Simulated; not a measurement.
## How long does this run take?

```yaml
crystal:
  lattice:
    - [7.2835, 0.0, 0.0]
    - [0.0, 7.2185, 0.0]
    - [0.0, 0.0, 10.2281]
  atoms:
    - { symbol: Si, position: [0.0, 0.25, 0.5] }
    - { symbol: Si, position: [0.5, 0.75, 0.0] }
    - { symbol: Cu, position: [0.19, 0.121, 0.15] }
    - { symbol: Cu, position: [0.31, 0.879, 0.65] }
    - { symbol: Cu, position: [0.81, 0.121, 0.15] }
    - { symbol: Cu, position: [0.69, 0.879, 0.65] }
    - { symbol: Cu, position: [0.189, 0.114, 0.84] }
    - { symbol: Cu, position: [0.311, 0.886, 0.34] }
    - { symbol: Cu, position: [0.811, 0.114, 0.84] }
    - { symbol: Cu, position: [0.689, 0.886, 0.34] }
    - { symbol: Cu, position: [0.0, 0.75, 0.48] }
    - { symbol: Cu, position: [0.5, 0.25, 0.98] }
    - { symbol: Cu, position: [0.218, 0.539, 0.25] }
    - { symbol: Cu, position: [0.282, 0.461, 0.75] }
    - { symbol: Cu, position: [0.782, 0.539, 0.25] }
    - { symbol: Cu, position: [0.718, 0.461, 0.75] }
    - { symbol: Cu, position: [0.0, 0.63, 0.039] }
    - { symbol: Cu, position: [0.5, 0.37, 0.539] }
    - { symbol: Se, position: [0.0, 0.49, 0.63] }
    - { symbol: Se, position: [0.5, 0.51, 0.13] }
    - { symbol: Se, position: [0.0, 0.783, 0.26] }
    - { symbol: Se, position: [0.5, 0.217, 0.76] }
    - { symbol: Se, position: [0.244, 0.748, 0.878] }
    - { symbol: Se, position: [0.256, 0.252, 0.378] }
    - { symbol: Se, position: [0.756, 0.748, 0.878] }
    - { symbol: Se, position: [0.744, 0.252, 0.378] }
    - { symbol: Se, position: [0.0, 0.01, 0.63] }
    - { symbol: Se, position: [0.5, 0.99, 0.13] }
    - { symbol: Se, position: [0.0, 0.277, 0.0] }
    - { symbol: Se, position: [0.5, 0.723, 0.5] }
kpoints:
  mp_grid: { grid: [4, 4, 3] }
scf:
  occupations: { method: fermi_dirac, width: 0.01 }
hamiltonian:
  xc: pbe
  pseudopotentials: { kind: paw }
output:
  forces: true
  stress: true
  populations: true
  efg: { quadrupole_moments_barn: { Cu: -0.22 }, contact_densities: true }
```

```sh
dft run input.yaml --threads 4 --pin off --max-ram 8192MiB --backend cpu --events-out ev --progress --plain --runs-dir out
```

It runs on 4 threads of Arm Neoverse N1 (aarch64; 36 cores open to the job, memory cap 8.0 GiB, no GPU), a shared host with a load of 0.8 a core.

Problem. How much time and memory should be set aside?

Solution. About 6.2 min of wall time (24 min of CPU time) and 4.2 GiB. The run holds 504 valence electrons in 303 bands, about 10463 plane waves a k-point and 18 irreducible k-points, and took 11 SCF iterations. Times on a shared host vary by tens of per cent.
